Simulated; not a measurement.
Crystal: SiRu.

```
Ru Si
1.0
     2.91612    0.00000    0.00000
     0.00000    2.91612    0.00000
     0.00000    0.00000    2.91612
Ru Si
1 1
Direct
  0.00000 0.00000 0.00000
  0.50000 0.50000 0.50000
```

The cell comes from a database or a generator and needn't be the stable form of this composition.

| Quantity | Value |
| --- | --- |
| Program | unnamed code |
| Task | relaxation of cell and atoms |
| Functional | PBE |
| Potentials or basis | built-in PAW |
| Cutoff | 420 eV (not typed: the program's choice for these potentials) |
| k mesh | 9 × 9 × 9 |
| Occupations | fermi-dirac, width 0.05 eV |
| Spin | no spin polarisation |

At the start: volume 12.40 Å³/atom.

How do energy, volume and symmetry change on relaxing?

It ends after 4 steps and the volume is 12.67 Å³/atom (+2.1 %); space group Pm-3m (No. 221, to 0.05 Å).

The path:
```tsv
step	energy change (eV)	largest force (eV/Å)	volume (Å³)
1	0.0000	0.0000	24.80
2	-0.0089	0.0000	25.41
3	-0.0091	0.0000	25.33
4	-0.0093	0.0000	25.33
```

Final structure:
```yaml
crystal:
  lattice:
    - [2.93686, 0.00000, 0.00000]
    - [0.00000, 2.93686, 0.00000]
    - [0.00000, 0.00000, 2.93686]
  atoms:
    - { symbol: Ru, position: [0.00000, 0.00000, 0.00000] }
    - { symbol: Si, position: [0.50000, 0.50000, 0.50000] }
```

Caveat: the plane-wave basis is chosen anew once the cell has moved, so the energies of steps on either side of that aren't comparable.

Run time: the PBE cell relaxation behind this (2 atoms in its input) took 2.5 s on 2 threads of Intel Xeon Platinum 8259CL (Skylake/Cascade Lake), with a peak memory of 0.36 GiB. The command was `dft run input.yaml --threads 2 --pin off --max-ram 5632MiB --backend cpu --events-out ev --progress --plain --runs-dir out`. The host was shared, so the time is rough. The program was a development build.
